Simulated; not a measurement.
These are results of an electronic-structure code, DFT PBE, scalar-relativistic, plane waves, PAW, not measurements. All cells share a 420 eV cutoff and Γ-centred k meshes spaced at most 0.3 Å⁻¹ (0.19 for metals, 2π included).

These are static lattice energies at zero pressure. Larger cells and other orderings weren't all tried, so the list isn't exhaustive. The k mesh leaves about 4 meV/atom of noise in metals. No run is spin-polarised.

Problem. Which is lower for KNa₂, the cubic Laves (C15) or the beta-cristobalite structure, and by how much?

Solution. The cubic Laves (C15) structure, by 608 meV/atom. It takes 48.1 Å³/atom against 230.8.

Problem. Which is lower for KNa₂, the beta-cristobalite or the hexagonal Laves (C14) structure, and by how much?

Solution. The hexagonal Laves (C14) structure, by 610 meV/atom. It takes 48.0 Å³/atom against 230.8.

Cost: 5 of the runs behind this (PBE cell relaxation; inputs of 4 to 12 atoms) needed 36 s to 2.9 min of wall time each (median 66 s), on one thread of Arm Neoverse V1 or Arm Neoverse V2 (where recorded). Some hosts were shared with other jobs. The program was a development build.
